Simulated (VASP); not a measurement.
Set up this calculation in VASP 6.6.1, as the native input.

| Quantity | Value |
| --- | --- |
| Task | single point |
| Functional | PBE |
| Potentials or basis | VASP PAW PBE potentials, release 64 (W_sv, O) |
| Cutoff | 520 eV |
| k mesh | 2 × 2 × 2, shifted |
| Occupations | gaussian, width 0.1 eV |
| Spin | no spin polarisation |
| Dipole correction | no |
| Further INCAR settings | LREAL = Auto; ALGO = Fast; EDIFF = 1e-07; NBANDS = 78; ISYM = 0 |

The structure of WO3 lies in POSCAR:

```
WO3
1.0
   -5.3031000000      0.0000000000      3.9348000000
    0.0000000000      5.3031000000     -3.9348000000
    0.0000000000     -5.3031000000     -3.9348000000
W O
4 12
Direct
    0.5000000000      0.7832000000      0.7832000000
    0.5000000000      0.2832000000      0.2832000000
    0.0000000000      0.7168000000      0.2168000000
    0.0000000000      0.2168000000      0.7168000000
    0.7500000000      0.7500000000      0.0000000000
    0.7500000000      0.2500000000      0.5000000000
    0.2500000000      0.5000000000      0.7500000000
    0.2500000000      0.0000000000      0.2500000000
    0.2500000000      0.2500000000      0.0000000000
    0.2500000000      0.7500000000      0.5000000000
    0.7500000000      0.5000000000      0.2500000000
    0.7500000000      0.0000000000      0.7500000000
    0.5000000000      0.0030000000      0.0030000000
    0.5000000000      0.5030000000      0.5030000000
    0.0000000000      0.4970000000      0.9970000000
    0.0000000000      0.9970000000      0.4970000000
```

The cell isn't the ideal one: the relaxed cell repeated 2 times, on the trajectory's mesh.

One way to write it, as run:

INCAR

```
SYSTEM = WO3
PREC = Accurate
ENCUT = 520
EDIFF = 1E-7
ISMEAR = 0
SIGMA = 0.1
LREAL = Auto
LASPH = .TRUE.
NELM = 100
ALGO = Fast
ISIF = 2
LWAVE = .FALSE.
LCHARG = .TRUE.
GGA = PE
LELF = .TRUE.
LVHAR = .TRUE.
NBANDS = 78
ISYM = 0
```

KPOINTS

```
Automatic mesh
0
Gamma
  2 2 2
  0.5 0.5 0.5
```

Potentials or basis: VASP PAW PBE potentials, release 64 (W_sv, O).

Launch:

```sh
$ cat potpaw_PBE.64/W_sv/POTCAR potpaw_PBE.64/O/POTCAR > POTCAR
$ mpirun -np 1 vasp_std > vasp.out
```

Results of the run:

```json
{"Pressure": "9.6 GPa", "Largest force": "1.493 eV/Å", "Band gap on the k mesh": "0.60 eV"}
```

Caveat: the k mesh is coarse (spacing up to 0.59 Å⁻¹), so the values aren't converged; spin-orbit coupling is left out, which moves the levels of the heavy elements; the cell was measured hot, at 1200 K; forces of over 1 eV/Å show positions far from the minimum, so gaps and moduli don't describe the material at rest.

Wall time 94 s on 1 thread of Intel(R) Xeon(R) 6975P-C (Granite Rapids) (shared host), peak memory 0.36 GiB.
